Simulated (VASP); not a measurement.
PbO (Litharge):

```xyz
4
Lattice="3.9900 0.0000 0.0000 0.0000 3.9900 0.0000 0.0000 0.0000 5.0100" Properties=species:S:1:pos:R:3 pbc="T T T"
Pb    1.9950    0.0000    3.8076
Pb    0.0000    1.9950    1.2024
O     1.9950    1.9950    0.0000
O     0.0000    0.0000    0.0000
```

Base run:

* Program: VASP 6.6.1
* Functional: HSE(alpha, omega)
* Potentials or basis: VASP PAW PBE potentials, release 64 (Pb_d, O)
* Cutoff: 520 eV
* k mesh: 4 × 4 × 3
* Occupations: fermi-dirac, width 0.05 eV
* Spin: no spin polarisation

Its results: band gap on the k mesh 1.29 eV, indirect (least direct gap 2.32 eV); pressure 2.3 GPa; largest force 0.102 eV/Å.

**Question.** The run is repeated on the same cell with these changes: share of exact exchange from 0.05 to 0.3. What comes out?

**Answer.** Band gap on the k mesh 1.97 eV, indirect (least direct gap 3.47 eV); pressure -1.4 GPa; largest force 0.707 eV/Å.

Caveats: the PAW data sets were made with another functional, which shifts forces and pressure a little; spin-orbit coupling is left out, which as a rule narrows the gap of such compounds by several tenths of an eV; an odd mesh through Γ misses points on the zone boundary, where band edges often lie.

Of two timed runs behind this (HSE(alpha single point; inputs of 4 atoms), the shorter took 7.4 min of wall time and the longer 8.9 min, on one MPI rank of Intel Xeon 6975P-C (Granite Rapids). Launch command: `mpirun -np 1 vasp_std > vasp.out`. The hosts were shared with other jobs, which can slow a run.
